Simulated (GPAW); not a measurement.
# BaZrO3 (Pm-3m) in GPAW: further runs

Aim: see how the results for BaZrO3 move with the level of theory and the settings. Levels: r2SCAN, PBEsol, LDA. Tasks: equation of state, band structure.

All numbers are computed with GPAW 26.7.0; they aren't measurements. Logs are shortened: lines on timing, memory, paths and dates and some standing lists are left out, and cuts for length are marked. The log counts tension as positive stress, the text compression.

## Step 1: The structure

It takes space group Pm-3m (No. 221, cubic). Conventional cell: a = 4.191 Å, b = 4.191 Å, c = 4.191 Å, α = 90.00°, β = 90.00°, γ = 90.00°. Ba (site symmetry m-3m) has 12 O at 2.96 Å as nearest neighbours. Around Zr (site symmetry m-3m) lie 6 O at 2.10 Å. Around O (site symmetry 4/mmm) lie 2 Zr at 2.10 Å.

## Step 2: Equation of state, r2SCAN

run.py

```python
from ase import Atoms
from ase.eos import EquationOfState
from ase.io import Trajectory
from ase.units import GPa
from ase.parallel import parprint
from gpaw import GPAW, PW

atoms = Atoms(['Ba', 'Zr', 'O', 'O', 'O'],
              cell=[[4.19134, 0.0, 0.0],
                    [0.0, 4.19134, 0.0],
                    [0.0, 0.0, 4.19134]],
              scaled_positions=[[0.0, 0.0, 0.0],
                                [0.5, 0.5, 0.5],
                                [0.5, 0.5, 0.0],
                                [0.5, 0.0, 0.5],
                                [0.0, 0.5, 0.5]],
              pbc=True)

traj = Trajectory('eos.traj', 'w')
volumes, energies = [], []
for x in [0.94, 0.96, 0.98, 1.0, 1.02, 1.04, 1.06]:
    a = atoms.copy()
    a.set_cell(atoms.cell * x**(1 / 3), scale_atoms=True)
    calc = GPAW(mode=PW(800),
                xc='MGGA_X_R2SCAN+MGGA_C_R2SCAN',
                kpts={'size': (6, 6, 6), 'gamma': True},
                occupations={'name': 'fermi-dirac', 'width': 0.05},
                nbands=36,
                convergence={'density': 1e-05, 'energy': 1e-05},
                maxiter=150,
                txt=f'eos-{x:.2f}.txt')
    a.calc = calc
    energies.append(a.get_potential_energy(force_consistent=True))
    volumes.append(a.get_volume())
    p = -a.get_stress()[:3].mean() / GPa
    calc.write(f'eos-{x:.2f}.gpw')
    traj.write(a)
    parprint(f'{x:.2f} {volumes[-1]:10.4f} A^3 {energies[-1]:14.6f} eV {p:9.3f} GPa', flush=True)

v0, e0, B = EquationOfState(volumes, energies, eos='birchmurnaghan').fit()
parprint(f'V0 = {v0:.4f} A^3, E0 = {e0:.6f} eV, B0 = {B / GPa:.2f} GPa')
```

Potentials or basis: GPAW PAW data sets (gpaw-data 1.2.1), pw.

Command:

```sh
> OMP_NUM_THREADS=1 mpirun -n 4 gpaw python run.py
```

Output:

```text
__  _  _
 | _ |_)|_||  |
 |__||  | ||/\| - 26.7.0

Input parameters:
  mode=PW(ecut=800.0),
  convergence={'density': 1e-05, 'energy': 1e-05},
  kpts=MonkhorstPack(size=(6, 6, 6), gamma=True),
  maxiter=150,
  nbands=36,
  occupations=Occupations(name='fermi-dirac', width=0.05),
  xc=XC(name='MGGA_X_R2SCAN+MGGA_C_R2SCAN')

Diagonalizing LCAO Hamiltonian
Converting LCAO to pw mode
    .---------.
   /|         |
  / |         |
 *  |         |
 | O|   Zr    |
 |  .-O-------.
 | /    O    /
 |/         /
 Ba--------*

Atoms  # Å, Bohr magnetons
|   | symbol |        x |        y |        z |    initial magnetic moments |
|---|--------|----------|----------|----------|-----------------------------|
| 0 |     Ba | 0.000000 | 0.000000 | 0.000000 | ( 0.0000,  0.0000,  0.0000) |
| 1 |     Zr | 2.052889 | 2.052889 | 2.052889 | ( 0.0000,  0.0000,  0.0000) |
| 2 |      O | 2.052889 | 2.052889 | 0.000000 | ( 0.0000,  0.0000,  0.0000) |
| 3 |      O | 2.052889 | 0.000000 | 2.052889 | ( 0.0000,  0.0000,  0.0000) |
| 4 |      O | 0.000000 | 2.052889 | 2.052889 | ( 0.0000,  0.0000,  0.0000) |

Unit cell  # Å
| periodic |        x |        y |        z |  lengths |    angles |
|----------|----------|----------|----------|----------|-----------|
|      yes | 4.105778 | 0.000000 | 0.000000 | 4.105778 | 90.000000 |
|      yes | 0.000000 | 4.105778 | 0.000000 | 4.105778 | 90.000000 |
|      yes | 0.000000 | 0.000000 | 4.105778 | 4.105778 | 90.000000 |

Number of symmetries: 48
Symmetry operations  # r_c * U_cc + t_c -> r_c
|    | kind |            matrix            |
|----|------|------------------------------|
|  0 |  E   |  1, 0, 0,  0, 1, 0,  0, 0, 1 |
|  1 |  σ   |  1, 0, 0,  0, 1, 0,  0, 0,-1 |
|  2 |  σ   |  1, 0, 0,  0, 0, 1,  0, 1, 0 |
|  3 |  C4  |  1, 0, 0,  0, 0, 1,  0,-1, 0 |
|  4 |  C4  |  1, 0, 0,  0, 0,-1,  0, 1, 0 |
|  5 |  σ   |  1, 0, 0,  0, 0,-1,  0,-1, 0 |
|  6 |  σ   |  1, 0, 0,  0,-1, 0,  0, 0, 1 |
|  7 |  C2  |  1, 0, 0,  0,-1, 0,  0, 0,-1 |
|  8 |  σ   |  0, 1, 0,  1, 0, 0,  0, 0, 1 |
|  9 |  C2  |  0, 1, 0,  1, 0, 0,  0, 0,-1 |
| 10 |  C3  |  0, 1, 0,  0, 0, 1,  1, 0, 0 |
| 11 |  S6  |  0, 1, 0,  0, 0, 1, -1, 0, 0 |
| 12 |  S6  |  0, 1, 0,  0, 0,-1,  1, 0, 0 |
| 13 |  C3  |  0, 1, 0,  0, 0,-1, -1, 0, 0 |
| 14 |  C4  |  0, 1, 0, -1, 0, 0,  0, 0, 1 |
| 15 |  S4  |  0, 1, 0, -1, 0, 0,  0, 0,-1 |
| 16 |  C3  |  0, 0, 1,  1, 0, 0,  0, 1, 0 |
| 17 |  S6  |  0, 0, 1,  1, 0, 0,  0,-1, 0 |
| 18 |  σ   |  0, 0, 1,  0, 1, 0,  1, 0, 0 |
| 19 |  C4  |  0, 0, 1,  0, 1, 0, -1, 0, 0 |
| 20 |  C2  |  0, 0, 1,  0,-1, 0,  1, 0, 0 |
| 21 |  S4  |  0, 0, 1,  0,-1, 0, -1, 0, 0 |
| 22 |  S6  |  0, 0, 1, -1, 0, 0,  0, 1, 0 |
| 23 |  C3  |  0, 0, 1, -1, 0, 0,  0,-1, 0 |
| 24 |  S6  |  0, 0,-1,  1, 0, 0,  0, 1, 0 |
| 25 |  C3  |  0, 0,-1,  1, 0, 0,  0,-1, 0 |
| 26 |  C4  |  0, 0,-1,  0, 1, 0,  1, 0, 0 |
| 27 |  σ   |  0, 0,-1,  0, 1, 0, -1, 0, 0 |
| 28 |  S4  |  0, 0,-1,  0,-1, 0,  1, 0, 0 |
| 29 |  C2  |  0, 0,-1,  0,-1, 0, -1, 0, 0 |
| 30 |  C3  |  0, 0,-1, -1, 0, 0,  0, 1, 0 |
| 31 |  S6  |  0, 0,-1, -1, 0, 0,  0,-1, 0 |
| 32 |  C4  |  0,-1, 0,  1, 0, 0,  0, 0, 1 |
| 33 |  S4  |  0,-1, 0,  1, 0, 0,  0, 0,-1 |
| 34 |  S6  |  0,-1, 0,  0, 0, 1,  1, 0, 0 |
| 35 |  C3  |  0,-1, 0,  0, 0, 1, -1, 0, 0 |
| 36 |  C3  |  0,-1, 0,  0, 0,-1,  1, 0, 0 |
| 37 |  S6  |  0,-1, 0,  0, 0,-1, -1, 0, 0 |
| 38 |  σ   |  0,-1, 0, -1, 0, 0,  0, 0, 1 |
| 39 |  C2  |  0,-1, 0, -1, 0, 0,  0, 0,-1 |
| 40 |  σ   | -1, 0, 0,  0, 1, 0,  0, 0, 1 |
| 41 |  C2  | -1, 0, 0,  0, 1, 0,  0, 0,-1 |
| 42 |  C2  | -1, 0, 0,  0, 0, 1,  0, 1, 0 |
| 43 |  S4  | -1, 0, 0,  0, 0, 1,  0,-1, 0 |
| 44 |  S4  | -1, 0, 0,  0, 0,-1,  0, 1, 0 |
| 45 |  C2  | -1, 0, 0,  0, 0,-1,  0,-1, 0 |
| 46 |  C2  | -1, 0, 0,  0,-1, 0,  0, 0, 1 |
| 47 |  i   | -1, 0, 0,  0,-1, 0,  0, 0,-1 |

BZ-sampling:
  Number of BZ points: 216
  Number of IBZ points: 20

  Monkhorst-Pack size: [6, 6, 6]
  Monkhorst-Pack shift: [0.08333333333333333, 0.08333333333333333, 0.08333333333333333]

K-points  # in reciprocal-cell coordinates
|     |                                coordinates |     weight |
|-----|--------------------------------------------|------------|
|   0 | (  0.00000000,   0.00000000,   0.00000000) | 0.00462963 |
|   1 | (  0.16666667,   0.00000000,   0.00000000) | 0.02777778 |
|   2 | (  0.16666667,   0.16666667,   0.00000000) | 0.05555556 |
|   3 | (  0.16666667,   0.16666667,   0.16666667) | 0.03703704 |
|   4 | (  0.33333333,   0.00000000,   0.00000000) | 0.02777778 |
|   5 | (  0.33333333,   0.16666667,   0.00000000) | 0.11111111 |
|   6 | (  0.33333333,   0.16666667,   0.16666667) | 0.11111111 |
|   7 | (  0.33333333,   0.33333333,   0.00000000) | 0.05555556 |
|   8 | (  0.33333333,   0.33333333,   0.16666667) | 0.11111111 |
|   9 | (  0.33333333,   0.33333333,   0.33333333) | 0.03703704 |
| ... |                                            |            |
|  19 | (  0.50000000,   0.50000000,   0.50000000) | 0.00462963 |

Plane wave coefficients: 3596
Cutoff: 800.0 eV

Spin-components: 1 (collinear spins)
Bands:           36
Projectors:      27
Spin-degeneracy: 2
Datatype:        complex128

Parallelization:
  kpt:    4
  domain: 1
  band:   1

Density:
  Valence electrons: 40.0
  Components: 1
  Grid points: [27 27 27]
  Charge: 0.0  # |e|

Potential:
  Grid points: [27 27 27]

species:
  Ba:
    name:    Barium
    Z:       56.0
    valence: 10
    core:    46
    charge:  0.0  # [|e|]
    compensation charges:
      type: gauss
      rc: 0.37  # [Å]
      lmax: 2
    cutoffs:
      filter: 2.06  # [Å]
      core: 2.33  # [Å]
    projectors
    | kind |    occ | energy [eV] | rcut [Å] |
    |------|--------|-------------|----------|
    |   5s |  2.000 |     -33.644 |    1.164 |
    |   6s |  2.000 |      -3.229 |    1.164 |
    |   5p |  6.000 |     -18.744 |    1.164 |
    |    p |        |       0.000 |    1.164 |
    |    d |        |       0.000 |    1.164 |
    |    d |        |      27.211 |    1.164 |

    Using partial waves for Ba as LCAO basis

  Zr:
    name:    Zirconium
    Z:       40.0
    valence: 12
    core:    28
    charge:  0.0  # [|e|]
    compensation charges:
      type: gauss
      rc: 0.40  # [Å]
      lmax: 2
    cutoffs:
      filter: 2.39  # [Å]
      core: 1.59  # [Å]
    projectors
    | kind |    occ | energy [eV] | rcut [Å] |
    |------|--------|-------------|----------|
    |   4s |  2.000 |     -54.478 |    1.323 |
    |   5s |  2.000 |      -4.438 |    1.323 |
    |   4p |  6.000 |     -32.467 |    1.334 |
    |   5p |  0.000 |      -1.470 |    1.334 |
    |   4d |  2.000 |      -3.600 |    1.244 |
    |    d |        |      23.611 |    1.244 |

    Using partial waves for Zr as LCAO basis

  O:
    name:    Oxygen
    Z:       8.0
    valence: 6
    core:    2
    charge:  0.0  # [|e|]
    compensation charges:
      type: gauss
      rc: 0.21  # [Å]
      lmax: 2
    cutoffs:
      filter: 1.17  # [Å]
      core: 0.83  # [Å]
    projectors
    | kind |    occ | energy [eV] | rcut [Å] |
    |------|--------|-------------|----------|
    |   2s |  2.000 |     -23.961 |    0.688 |
    |   2p |  4.000 |      -9.029 |    0.598 |
    |    s |        |       3.251 |    0.688 |
    |    p |        |      18.182 |    0.598 |
    |    d |        |       0.000 |    0.619 |

    Using partial waves for O as LCAO basis

Reference energy: -325293.970650  # eV

eigensolver:
  PPCG
  Converge bands: occupied
  niter=2

density mixing:
  MSR1-Mixer
  Pratt-step length: 0.05
  Maximum mixing coefficient: 0.75
  Old densities: 10
  SVD Regularization: 0.005
  Good broyden scale: 1.0
  Trust region scale: 1.0
  Backstep threshold: 4.0
  History deletion threshold: 6.0
  Fourier metric: weight=20.0, sigma=0.015

occupation numbers:
  Fermi-Dirac:
    width: 0.0500  # eV

poisson solver:
  ecut: 6400.0  # eV

xc functional:
  name: MGGA_X_R2SCAN+MGGA_C_R2SCAN with 2 nearest neighbor stencil

convergence criteria:
- Maximum integral of absolute [dens]ity change: 1e-05 electrons / valence electron
- Maximum [total energy] change in last 3 cyles: 1e-05 eV / valence electron
- Maximum integral of absolute [eigenst]ate change: 4e-08 eV^2 / valence electron
maximum number of iterations: 150

SCF iterations
|iter     | |      energy | eigst |  dens |
|---------|-|-------------|-------|-------|
|iter:   1| |  -92.275784 | +0.34 |       |
|iter:   2| |  -75.531890 | -1.18 | -0.87 |
|iter:   3| |  -73.095023 | -0.35 | -0.91 |
|iter:   4| |  -72.205850 | -1.09 | -1.22 |
|iter:   5| |  -72.207562 | -2.62 | -1.71 |
|iter:   6| |  -72.209493 | -3.93 | -2.38 |
|iter:   7| |  -72.209727 | -4.67 | -2.85 |
|iter:   8| |  -72.209735c| -6.03 | -3.66 |
|iter:   9| |  -72.209735c| -7.05 | -4.22 |
|iter:  10| |  -72.209735c| -8.08c| -5.10c|

Converged in 10 steps
Energy contributions relative to reference atoms: (reference = -325293.970650)

Energy contributions:
  Kinetic:          44.610885
  Coulomb:         -42.836562
  Zero:             -0.011923
  External:          0.000000
  Xc:              -73.972136
  Entropy:          -0.000000
  Spinorbit:         0.000000
  ----------------------------
  Free energy:     -72.209735
  Extrapolated:    -72.209735

dipole moment: (-36.283812, -36.283812, -36.283812)  # |e|*Ang

Fermi level: 9.716
Eigenvalues  # (at kpt = [0.000, 0.000, 0.000])
| band index |      eig [eV] | occ [0-2] |
|------------|---------------|-----------|
|          0 |       -40.493 |     2.000 |
|        ... |               |           |
|         12 |         6.228 |     2.000 |
|         13 |         6.228 |     2.000 |
|         14 |         6.472 |     2.000 |
|         15 |         6.472 |     2.000 |
|         16 |         6.472 |     2.000 |
|         17 |         7.431 |     2.000 |
[... 8 lines left out ...]
|         26 |        16.205 |     0.000 |
|         27 |        16.205 |     0.000 |
|        ... |               |           |
|         35 |        26.866 |     0.000 |

Gap: 3.884 eV
Transition (v -> c):
  (s=0, k=19, n=19, [0.50, 0.50, 0.50]) -> (s=0, k=0, n=20, [0.00, 0.00, 0.00])
Direct/indirect transitions are different
Direct gap: 4.034 eV
Transition at: (s=0, k=0, n=19, [0.00, 0.00, 0.00])

Stress tensor  # eV/Ang^3
|         x |         y |         z |
|-----------|-----------|-----------|
| -0.083209 |  0.000000 |  0.000000 |
|  0.000000 | -0.083209 |  0.000000 |
|  0.000000 |  0.000000 | -0.083209 |

# Writing to eos-0.94.gpw (mode='')
```

It took 2.3 min on 4 MPI ranks of Intel Xeon 6975P-C (Granite Rapids), shared host; peak memory 0.95 GiB.

What came out:

```
Equilibrium volume : 14.86 Å³/atom (rough: see the caveat)
Bulk modulus       : 161 GPa (rough)
```

Energy against volume, from the lowest point:
| volume (Å³/atom) | energy (meV/atom) |
| --- | --- |
| 13.843 | 39.51 |
| 14.137 | 18.89 |
| 14.432 | 6.03 |
| 14.726 | 0.00 |
| 15.021 | 0.15 |
| 15.315 | 5.87 |
| 15.610 | 16.62 |

Caveat: the PAW data sets were made with another functional, which shifts forces and pressure a little. Spin-orbit coupling is left out, which matters for the levels of Ba.

## Step 3: Band structure, PBEsol

run.py

```python
from ase import Atoms
from ase.dft.bandgap import bandgap
from ase.io import write
from ase.units import GPa
from gpaw import GPAW, PW, setup_paths

setup_paths.insert(0, '.')

atoms = Atoms(['Ba', 'Zr', 'O', 'O', 'O'],
              cell=[[4.19134, 0.0, 0.0],
                    [0.0, 4.19134, 0.0],
                    [0.0, 0.0, 4.19134]],
              scaled_positions=[[0.0, 0.0, 0.0],
                                [0.5, 0.5, 0.5],
                                [0.5, 0.5, 0.0],
                                [0.5, 0.0, 0.5],
                                [0.0, 0.5, 0.5]],
              pbc=True)

calc = GPAW(mode=PW(800),
            xc='PBEsol',
            kpts={'size': (6, 6, 6), 'gamma': True},
            occupations={'name': 'fermi-dirac', 'width': 0.05},
            nbands=36,
            convergence={'density': 1e-05, 'energy': 1e-05},
            maxiter=150,
            txt='gpaw.txt')
atoms.calc = calc
energy = atoms.get_potential_energy()
forces = atoms.get_forces()
stress = atoms.get_stress()
calc.write('gs.gpw')
write('result.traj', atoms)
print(f'Energy: {energy:.6f} eV')
print('Forces (eV/A):')
print(forces.round(4))
print('Stress (GPa):', (stress / GPa).round(3))
print('Fermi level:', round(calc.get_fermi_level(), 4), 'eV')
print(f'Gap: {bandgap(calc)[0]:.4f} eV, direct: {bandgap(calc, direct=True)[0]:.4f} eV')

path = atoms.cell.bandpath('GXMGRX,MR', npoints=60, eps=1e-4)
bs_calc = calc.fixed_density(kpts=path, symmetry='off', nbands=54,
                             convergence={'bands': 'CBM+6.0', 'eigenstates': 1e-6}, txt='bands.txt')
bs = bs_calc.band_structure()
bs.write('bs.json')
print(f'Gap on the path: {bandgap(bs_calc)[0]:.4f} eV')
```

Potentials or basis: PAW data sets generated in the run's folder for this functional, pw.

Command:

```sh
> gpaw-setup -f PBEsol Ba O Zr
> OMP_NUM_THREADS=1 python run.py
```

It took 5.3 min on 1 thread of Intel Xeon at 2.50GHz (Skylake/Cascade Lake), shared host; peak memory 0.55 GiB.

Results (log left out):

| Item | Value |
| --- | --- |
| Free energy | -43.2499 eV |
| Pressure | -1.5 GPa |
| Band gap on the k mesh | 3.11 eV, indirect (least direct gap 3.33 eV) |
| Band gap along the path | 3.11 eV, indirect (least direct gap 3.33 eV) |

Levels at the corners of the path, in eV from the valence-band top:
```csv
point,band 16,band 17,band 18,band 19,band 20,band 21,band 22,band 23,band 24,band 25
Γ,-1.00,-1.00,-0.22,-0.22,-0.22,3.11,3.11,3.11,4.58,4.58
X,-1.75,-1.75,-1.71,-0.45,-0.45,3.55,5.68,5.68,6.40,6.63
M,-2.43,-0.93,-0.93,-0.79,-0.07,5.65,5.65,6.43,6.47,7.69
Γ,-1.00,-1.00,-0.22,-0.22,-0.22,3.11,3.11,3.11,4.58,4.58
R,-2.55,-2.55,0.00,0.00,0.00,5.94,5.94,5.94,6.99,6.99
X,-1.75,-1.75,-1.71,-0.45,-0.45,3.55,5.68,5.68,6.40,6.63
M,-2.43,-0.93,-0.93,-0.79,-0.07,5.65,5.65,6.43,6.47,7.69
R,-2.55,-2.55,0.00,0.00,0.00,5.94,5.94,5.94,6.99,6.99
```

Caveat: spin-orbit coupling is left out, which moves the levels of the heavy elements.

## Step 4: Band structure, LDA

Edit run.py of step 3 so:

```diff
@@ -4,5 +4,3 @@
 from ase.units import GPa
-from gpaw import GPAW, PW, setup_paths
-
-setup_paths.insert(0, '.')
+from gpaw import GPAW, PW
 
@@ -20,3 +18,3 @@
 calc = GPAW(mode=PW(800),
-            xc='PBEsol',
+            xc='LDA',
             kpts={'size': (6, 6, 6), 'gamma': True},
```

Potentials or basis: the program's PAW data sets (release 1.2.1) made for this functional, pw.

Command:

```sh
> OMP_NUM_THREADS=1 python run.py
```

It took 4.7 min on 1 thread of Intel Xeon at 2.50GHz (Skylake/Cascade Lake), shared host; peak memory 0.55 GiB.

The run converged. Its results:

```yaml
Free_energy: -45.5283 eV
Pressure: -5.9 GPa
Band_gap_on_the_k_mesh: 3.09 eV, indirect (least direct gap 3.31 eV)
Band_gap_along_the_path: 3.09 eV, indirect (least direct gap 3.31 eV)
```

Levels at the corners of the path, in eV from the valence-band top:
| point | band 18 | band 19 | band 20 | band 21 | band 22 | band 23 |
| --- | --- | --- | --- | --- | --- | --- |
| Γ | -0.22 | -0.22 | -0.22 | 3.09 | 3.09 | 3.09 |
| X | -1.72 | -0.45 | -0.45 | 3.53 | 5.66 | 5.66 |
| M | -0.93 | -0.79 | -0.07 | 5.64 | 5.64 | 6.42 |
| Γ | -0.22 | -0.22 | -0.22 | 3.09 | 3.09 | 3.09 |
| R | 0.00 | 0.00 | 0.00 | 5.95 | 5.95 | 5.95 |
| X | -1.72 | -0.45 | -0.45 | 3.53 | 5.66 | 5.66 |
| M | -0.93 | -0.79 | -0.07 | 5.64 | 5.64 | 6.42 |
| R | 0.00 | 0.00 | 0.00 | 5.95 | 5.95 | 5.95 |

Caveat: spin-orbit coupling is left out, which moves the levels of the heavy elements.

## Step 5: Equation of state, LDA

run.py

```python
from ase import Atoms
from ase.eos import EquationOfState
from ase.io import Trajectory
from ase.units import GPa
from gpaw import GPAW, PW

atoms = Atoms(['Ba', 'Zr', 'O', 'O', 'O'],
              cell=[[4.19134, 0.0, 0.0],
                    [0.0, 4.19134, 0.0],
                    [0.0, 0.0, 4.19134]],
              scaled_positions=[[0.0, 0.0, 0.0],
                                [0.5, 0.5, 0.5],
                                [0.5, 0.5, 0.0],
                                [0.5, 0.0, 0.5],
                                [0.0, 0.5, 0.5]],
              pbc=True)

traj = Trajectory('eos.traj', 'w')
volumes, energies = [], []
for x in [0.94, 0.96, 0.98, 1.0, 1.02, 1.04, 1.06]:
    a = atoms.copy()
    a.set_cell(atoms.cell * x**(1 / 3), scale_atoms=True)
    calc = GPAW(mode=PW(800),
                xc='LDA',
                kpts={'size': (6, 6, 6), 'gamma': True},
                occupations={'name': 'fermi-dirac', 'width': 0.05},
                nbands=36,
                convergence={'density': 1e-05, 'energy': 1e-05},
                maxiter=150,
                txt=f'eos-{x:.2f}.txt')
    a.calc = calc
    energies.append(a.get_potential_energy(force_consistent=True))
    volumes.append(a.get_volume())
    p = -a.get_stress()[:3].mean() / GPa
    calc.write(f'eos-{x:.2f}.gpw')
    traj.write(a)
    print(f'{x:.2f} {volumes[-1]:10.4f} A^3 {energies[-1]:14.6f} eV {p:9.3f} GPa', flush=True)

v0, e0, B = EquationOfState(volumes, energies, eos='birchmurnaghan').fit()
print(f'V0 = {v0:.4f} A^3, E0 = {e0:.6f} eV, B0 = {B / GPa:.2f} GPa')
```

Command:

```sh
> OMP_NUM_THREADS=1 python run.py
```

It took 10 min on 1 thread of Intel Xeon at 2.50GHz (Skylake/Cascade Lake), shared host; peak memory 0.38 GiB.

Results (log left out):

```
Equilibrium volume                      : 14.20 Å³/atom
Bulk modulus                            : 175 GPa
Pressure derivative of the bulk modulus : 4.4
```

Energy against volume, from the lowest point:
```csv
volume (Å³/atom),energy (meV/atom)
13.843,5.09
14.137,0.00
14.432,1.74
14.726,9.60
15.021,22.93
15.315,41.14
15.610,63.74
```

Spin-orbit coupling is left out, which matters for the levels of Ba. Zero-point motion and thermal expansion aren't in these numbers.

## Step 6: The reference run

An earlier run on the cell as given: functional PBEsol; potentials or basis PAW data sets generated in the run's folder for this functional; cutoff 800 eV; basis pw; k mesh 6 × 6 × 6; occupations fermi-dirac, width 0.05 eV; no spin polarisation.

- Pressure: -1.5 GPa
- Band gap on the k mesh: 3.11 eV, indirect (least direct gap 3.33 eV)

## Step 7: The runs side by side

```tsv
task	level	potentials or basis	ranks	band path	band points	gap on the mesh (eV)	pressure (GPa)
equation of state	r2SCAN	GPAW PAW data sets (gpaw-data 1.2.1), pw	4	-	-	-	-
band structure	PBEsol	PAW data sets generated in the run's folder for this functional, pw	-	GXMGRX,MR	60	3.11	-1.5
band structure	LDA	the program's PAW data sets (release 1.2.1) made for this functional, pw	-	GXMGRX,MR	60	3.09	-5.9
equation of state	LDA	the program's PAW data sets (release 1.2.1) made for this functional, pw	-	-	-	-	-
single point	PBEsol	PAW data sets generated in the run's folder for this functional, pw	-	-	-	3.11	-1.5
```

Alike in all rows: no spin polarisation; cell as given; k mesh 6 × 6 × 6; cutoff (eV) 800; smearing fermi-dirac 0.05 eV.

Caveats: spin-orbit coupling is left out, which moves the levels of the heavy elements (some runs); the PAW data sets were made with another functional, which shifts forces and pressure a little (some runs).

Absolute energies hang on the potentials; compare differences alone.
